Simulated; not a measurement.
# H₈N₂O: ¹⁷O NMR of the central transition

Cell: a computed structure from the Materials Project (it need not be an observed phase), atoms as given.

Space group Pnma (No. 62); a = 8.8243, b = 4.4435, c = 8.7588 Å.

```csv
site,Wyckoff,site symmetry,x,y,z
H1,4c,.m.,0.8535,0.2500,0.3003
H2,8d,1,0.8310,0.5503,0.4984
H3,8d,1,0.5875,0.5654,0.3696
H4,4c,.m.,0.5685,0.2500,0.5844
H7,4c,.m.,0.6818,0.2500,0.1711
H8,4c,.m.,0.0195,0.2500,0.4262
N33,4c,.m.,0.6364,0.2500,0.0622
N37,4c,.m.,0.4780,0.2500,0.6576
O,4c,.m.,0.7931,0.2500,0.3939
```

One atom of each set is listed.

Level of theory: DFT, r2SCAN, plane waves and PAW, scalar-relativistic, 500 eV cutoff, Γ-centred 3×5×3 k-points, Fermi–Dirac smearing 0.02 eV.

¹⁷O has I = 5/2 and Q = -25.58 mb (Pyykkö 2018); at 28.2 T its Larmor frequency is ν₀ = 162.8 MHz. Only the quadrupole interaction is simulated: positions count from each site's isotropic chemical shift, and J coupling is left out, as are shift anisotropy and dipolar coupling, which fast spinning averages.

Simulated pattern of one O site (fast magic-angle spinning, Gaussian broadening 0.2 kHz):

```csv
offset (kHz),height
-7.590,0
-7.407,0
-7.225,3
-7.043,5
-6.861,5
-6.678,5
-6.496,5
-6.314,5
-6.131,6
-5.949,6
-5.767,6
-5.585,6
-5.402,6
-5.220,6
-5.038,7
-4.855,9
-4.673,36
-4.491,76
-4.309,73
-4.126,54
-3.944,46
-3.762,42
-3.579,40
-3.397,38
-3.215,38
-3.033,37
-2.850,37
-2.668,38
-2.486,39
-2.303,40
-2.121,42
-1.939,45
-1.757,49
-1.574,57
-1.392,73
-1.210,100
-1.027,78
-0.845,24
-0.663,1
-0.481,0
```

Q: Which |C_Q| and η does the pattern imply?

A: The pattern spans 6.37 kHz before broadening and its centre of gravity is at -2.91 kHz, which fixes P_Q; the places of the horns and steps fix η. That gives P_Q = 8.88 MHz, |C_Q| = 8.88 MHz and η = 0.07. The sign of C_Q can't be read from the pattern.

At O V_zz points along its bond to H (within 2°).

The largest force is 0.7 eV/Å, so the atoms aren't at the calculated equilibrium and relaxing them would move these values.

Hardware: 1 thread of Intel Xeon Platinum 8375C CPU @ 2.90GHz (Ice Lake) (x86_64; 44 cores open to the job, memory cap 2.5 GiB, no GPU), a shared host with a load of 0.4 a core. Wall time 56 s, CPU time 56 s, peak memory 1.4 GiB.
